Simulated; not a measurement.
Crystal: EuFe2As2.

```
Eu As Fe
1.0
     0.00000    2.77730    6.02950
     2.74915    0.00000    6.02950
     2.74915    2.77730    0.00000
Eu As Fe
1 2 2
Direct
  0.00000 0.00000 0.00000
  0.63680 0.63680 0.36320
  0.36320 0.36320 0.63680
  0.25000 0.25000 0.25000
  0.75000 0.75000 0.75000
```

| Item | Value |
| --- | --- |
| Program | unnamed code |
| Task | relaxation of cell and atoms |
| Functional | PBEsol |
| Potentials or basis | built-in PAW |
| Cutoff | 420 eV (not typed: the program's choice for these potentials) |
| k mesh | 7 × 7 × 7 |
| Occupations | fermi-dirac, width 0.05 eV |
| Spin | collinear spin, ferromagnetic start |
| Starting moments | [7.0, 0.0, 0.0, 3.0, 3.0] μB |

At the start: volume 18.41 Å³/atom.

Problem. How do energy, volume and symmetry change on relaxing?

Solution. It ends after 9 steps and the volume is 16.02 Å³/atom (-13.0 %); space group I4/mmm (No. 139, to 0.05 Å); moment 6.79 μB per cell.

Step by step:
```csv
step,energy change (eV),largest force (eV/Å),volume (Å³)
1,0.0000,1.0457,92.07
2,-0.3321,0.9284,82.25
3,-0.4261,0.1691,81.92
4,-0.4951,0.5397,81.07
5,-0.5336,0.3835,80.70
6,-0.5467,0.0146,80.02
7,-0.5467,0.0061,80.14
8,-0.5467,0.0003,80.09
9,-0.5434,0.0002,80.09
```

Final structure:
```cif
data_structure
_symmetry_space_group_name_H-M 'P 1'
_symmetry_Int_Tables_number 1
_cell_length_a 5.8832
_cell_length_b 5.8831
_cell_length_c 3.9300
_cell_angle_alpha 70.489
_cell_angle_beta 70.487
_cell_angle_gamma 39.024
_cell_volume 80.09
loop_
_atom_site_label
_atom_site_type_symbol
_atom_site_fract_x
_atom_site_fract_y
_atom_site_fract_z
_atom_site_occupancy
Eu1 Eu 0.00000 0.00000 0.00000 1
As1 As 0.63793 0.63793 0.36207 1
As2 As 0.36207 0.36207 0.63793 1
Fe1 Fe 0.25000 0.25000 0.25000 1
Fe2 Fe 0.75000 0.75000 0.75000 1
```

Caveat: the plane-wave basis is chosen anew once the cell has moved, so the energies of steps on either side of that aren't comparable; the volume moved by -13 % from the deposited cell, more than functionals usually miss; without U or exact exchange the f levels are misplaced, which can shift volumes; only a ferromagnetic start was run, and an antiferromagnetic order may lie lower in energy; the PAW data sets come from PBE, with cores solved anew for the run's functional, which leaves a small shift of forces and pressure.

The PBEsol cell relaxation behind this (5 atoms in its input) needed 4.4 min of wall time on 2 threads of Intel Xeon Platinum 8175M (Skylake/Cascade Lake), with a peak memory of 1 GiB. Launch command: `dft run input.yaml --threads 2 --pin off --max-ram 5632MiB --backend cpu --events-out ev --progress --plain --runs-dir out`. The host was shared, so the time is rough. The program was a development build.
